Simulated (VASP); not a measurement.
Write the native input for VASP 6.6.1 that does the following.

```yaml
Task: electric field gradients
Functional: r2SCAN
Potentials_or_basis: VASP PAW PBE potentials, release 64 (K_sv, H, O)
Cutoff: 520 eV
k_mesh: 4 × 4 × 3
Occupations: fermi-dirac, width 0.02 eV
Spin: no spin polarisation
Dipole_correction: no
Further_INCAR_settings: LREAL = Auto; ALGO = Normal; EDIFF = 1e-08; NBANDS = 66
```

KH3O2:

```
K H O
1.0
     5.78099    0.00000    0.00000
     0.00000    5.69184    0.00000
    -2.66583    0.00000    7.41039
K H O
4 12 8
Direct
  0.69960 0.75509 0.42339
  0.30040 0.25509 0.07661
  0.30040 0.24491 0.57661
  0.69960 0.74491 0.92339
  0.98655 0.97546 0.24677
  0.01345 0.47546 0.25323
  0.01345 0.02454 0.75323
  0.98655 0.52454 0.74677
  0.22925 0.71063 0.15392
  0.77075 0.21063 0.34608
  0.77075 0.28937 0.84608
  0.22925 0.78937 0.65392
  0.22904 0.70309 0.45853
  0.22904 0.79691 0.95853
  0.77096 0.29691 0.54147
  0.77096 0.20309 0.04147
  0.65688 0.24386 0.91483
  0.94450 0.14157 0.23740
  0.94450 0.35843 0.73740
  0.05550 0.85843 0.76260
  0.34312 0.75614 0.08517
  0.65688 0.25614 0.41483
  0.34312 0.74386 0.58517
  0.05550 0.64157 0.26260
```

The cell comes from a database or a generator and needn't be the stable form of this composition.

These files were run (other wordings do the same):

POSCAR

```
KH3O2
1.0
    5.7809945045      0.0000000000      0.0000000000
    0.0000000000      5.6918400700      0.0000000000
   -2.6658253077      0.0000000000      7.4103903556
K H O
4 12 8
Direct
    0.6995991500      0.7550947700      0.4233878100
    0.3004008500      0.2550947700      0.0766121900
    0.3004008500      0.2449052300      0.5766121900
    0.6995991500      0.7449052300      0.9233878100
    0.9865465000      0.9754613300      0.2467663400
    0.0134535000      0.4754613300      0.2532336600
    0.0134535000      0.0245386700      0.7532336600
    0.9865465000      0.5245386700      0.7467663400
    0.2292479400      0.7106291300      0.1539156000
    0.7707520600      0.2106291300      0.3460844000
    0.7707520600      0.2893708700      0.8460844000
    0.2292479400      0.7893708700      0.6539156000
    0.2290378400      0.7030915800      0.4585281000
    0.2290378400      0.7969084200      0.9585281000
    0.7709621600      0.2969084200      0.5414719000
    0.7709621600      0.2030915800      0.0414719000
    0.6568839900      0.2438586300      0.9148308800
    0.9445029600      0.1415663500      0.2374014900
    0.9445029600      0.3584336500      0.7374014900
    0.0554970400      0.8584336500      0.7625985100
    0.3431160100      0.7561413700      0.0851691200
    0.6568839900      0.2561413700      0.4148308800
    0.3431160100      0.7438586300      0.5851691200
    0.0554970400      0.6415663500      0.2625985100
```

INCAR.step1

```
SYSTEM = KH3O2
ALGO     = Normal         ! electronic algorithm
EDIFF    = 1E-4           ! SCF threshold, eV
ENCUT    = 520            ! plane-wave cutoff, eV
GGA      = PE             ! functional
ISMEAR   = -1             ! smearing method
LASPH    = .TRUE.         ! aspherical terms in the spheres
LCHARG   = .FALSE.        ! write CHGCAR
LREAL    = Auto         
LWAVE    = .TRUE.         ! write WAVECAR
NBANDS   = 66             ! bands
NELM     = 60             ! most SCF steps
PREC     = Accurate       ! precision mode
SIGMA    = 0.02           ! smearing width, eV
```

INCAR.step2

```
SYSTEM = KH3O2
ALGO     = Normal         ! electronic algorithm
EDIFF    = 1E-8           ! SCF threshold, eV
ENCUT    = 520            ! plane-wave cutoff, eV
ISIF     = 2              ! what is computed and relaxed
ISMEAR   = -1             ! smearing method
ISTART   = 1            
LASPH    = .TRUE.         ! aspherical terms in the spheres
LCHARG   = .FALSE.        ! write CHGCAR
LEFG     = .TRUE.       
LMIXTAU  = .TRUE.       
LREAL    = Auto         
LWAVE    = .FALSE.        ! write WAVECAR
METAGGA  = R2SCAN         ! meta-GGA
NBANDS   = 66             ! bands
NELM     = 60             ! most SCF steps
PREC     = Accurate       ! precision mode
SIGMA    = 0.02           ! smearing width, eV
```

KPOINTS

```
k-points
0
G
  4 4 3
  0 0 0
```

Potentials or basis: VASP PAW PBE potentials, release 64 (K_sv, H, O).

Run with:

```console
$ cat potpaw_PBE.64/K_sv/POTCAR potpaw_PBE.64/H/POTCAR potpaw_PBE.64/O/POTCAR > POTCAR
$ cp INCAR.step1 INCAR
$ mpirun -np 1 vasp_std > vasp.out
$ cp INCAR.step2 INCAR
$ mpirun -np 1 vasp_std > vasp.out
```

Results of the run:

* Pressure: 0.0 GPa
* Largest force: 0.027 eV/Å
* Band gap on the k mesh: 5.22 eV, indirect (least direct gap 5.25 eV)

Caveat: the PAW data sets were made with another functional, which shifts forces and pressure a little; an odd mesh through Γ misses points on the zone boundary, where band edges often lie.

Run time: 19 min on 1 thread of Intel(R) Xeon(R) Platinum 8488C (Sapphire Rapids) (shared host), peak memory 0.49 GiB.
